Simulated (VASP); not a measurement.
Crystal: Al2O3.

```
Al O
1.0
     2.39880    1.38495    4.46271
    -2.39880    1.38495    4.46271
     0.00000   -2.76990    4.46271
Al O
4 6
Direct
  0.69320 0.69320 0.69320
  0.30680 0.30680 0.30680
  0.50000 0.50000 0.50000
  0.00000 0.00000 0.00000
  0.10797 0.39604 0.72036
  0.27964 0.89203 0.60396
  0.60396 0.27964 0.89203
  0.39604 0.72036 0.10797
  0.72036 0.10797 0.39604
  0.89203 0.60396 0.27964
```

Measurements of this composition are mostly on another form, of space group No. 167.

* Program: VASP 6.6.1
* Task: relaxation of cell and atoms
* Functional: optB88-vdW
* Potentials or basis: VASP PAW PBE potentials, release 64 (Al, O)
* Cutoff: 600 eV
* k mesh: 7 × 7 × 7
* Occupations: fermi-dirac, width 0.05 eV
* Spin: no spin polarisation

At the start: pressure 5.6 GPa; volume 8.90 Å³/atom.

**Question.** Where does the relaxation end?

**Answer.** Over 6 steps the energy falls by 4.0 meV/atom and the volume is 9.10 Å³/atom (+2.3 %); space group R-3 (No. 148, to 0.05 Å).

The path:
```csv
step,energy change (eV),largest force (eV/Å),pressure (GPa),volume (Å³)
1,0.0000,0.2069,5.65,88.96
2,0.0009,0.3076,-5.21,93.05
3,-0.0384,0.1396,0.02,90.96
4,-0.0400,0.0557,-0.07,91.06
5,-0.0400,0.0429,-0.08,91.07
6,-0.0404,0.0169,-0.03,91.03
```

Final structure:
```
Al O
1.0
     2.41882    1.39651    4.49154
    -2.41882    1.39651    4.49154
     0.00000   -2.79301    4.49154
Al O
4 6
Direct
  0.69426 0.69426 0.69426
  0.30574 0.30574 0.30574
  0.50000 0.50000 0.50000
  0.00000 0.00000 0.00000
  0.10792 0.39619 0.72083
  0.27917 0.89208 0.60381
  0.60381 0.27917 0.89208
  0.39619 0.72083 0.10792
  0.72083 0.10792 0.39619
  0.89208 0.60381 0.27917
```

Caveat: the PAW data sets were made with another functional, which shifts forces and pressure a little.

Run time: the optB88-vdW cell relaxation behind this (10 atoms in its input) took 11 min of wall time on one MPI rank of Intel Xeon 6975P-C (Granite Rapids). The command was `mpirun -np 1 vasp_std > vasp.out`. The host was shared with other jobs, which can slow a run.
